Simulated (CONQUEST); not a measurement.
Crystal: ZrS2.

```
Zr S
1.0
     3.69138    0.00000    0.00000
     0.00000    6.04108    0.00000
     0.00000    0.00000    6.39366
Zr S
2 4
Direct
  0.00000 0.00000 0.00000
  0.50000 0.00000 0.50000
  0.00000 0.23791 0.66667
  0.50000 0.23791 0.16667
  0.00000 0.76209 0.33333
  0.50000 0.76209 0.83333
```

The cell is a database's computed one.

```yaml
Program: CONQUEST 1.3
Task: single point
Functional: PBE
Potentials_or_basis: PseudoDojo NC PBE, DZP, grid cutoff 120 Ha
k_mesh: 7 × 5 × 4
Occupations: fermi-dirac, width 0.05 eV
Spin: no spin polarisation
```

On this cell: pressure 0.7 GPa; largest force 0.238 eV/Å; band gap on the k mesh 0.89 eV.

The same run follows on a disturbed copy (atoms moved at random, drawn with an rms of 0.05 Å):

```
CELL_PARAMETERS angstrom
3.69138 0.00000 0.00000
0.00000 6.04108 0.00000
0.00000 0.00000 6.39366
ATOMIC_POSITIONS crystal
Zr 0.00030 0.00065 0.00117
Zr 0.50030 0.00065 0.50117
S 0.00461 0.24361 0.66357
S 0.50461 0.24361 0.16357
S 0.01049 0.75504 0.33614
S 0.51049 0.75504 0.83614
```

Q: What does the disturbed cell give?

A: The energy moves by +0.8 meV/atom; pressure -1.2 GPa; largest force 0.272 eV/Å; band gap on the k mesh 0.84 eV.

Forces in eV/Å, atoms in the order of the input:
```
Zr   0.052 -0.109 -0.022
Zr   0.052 -0.109 -0.022
S    0.042 -0.133  0.136
S    0.042 -0.133  0.136
S   -0.097  0.225 -0.119
S   -0.097  0.225 -0.119
```

Stress tensor (GPa, compression positive):
```
-1.19  0.42  0.10
 0.42 -0.75  0.76
 0.10  0.76 -1.65
```

The forces don't sum to zero, so they hold noise of the program's grid.

Caveats: the box holds several primitive cells, so bands are folded and the points are those of the box's own zone; an odd mesh through Γ misses points on the zone boundary, where band edges often lie; the basis of atomic orbitals isn't converged, which shifts pressures, moduli and gaps; this functional lacks dispersion, which binds the layers, so the pressure and a relaxed spacing across them are unreliable (some runs).

Of two timed runs behind this (PBE single point), the shorter needed 63 s of wall time and the longer 64 s, on one thread of Intel Xeon Platinum 8488C (Sapphire Rapids). Launch command: `Conquest`. The hosts were shared, so the times are rough.
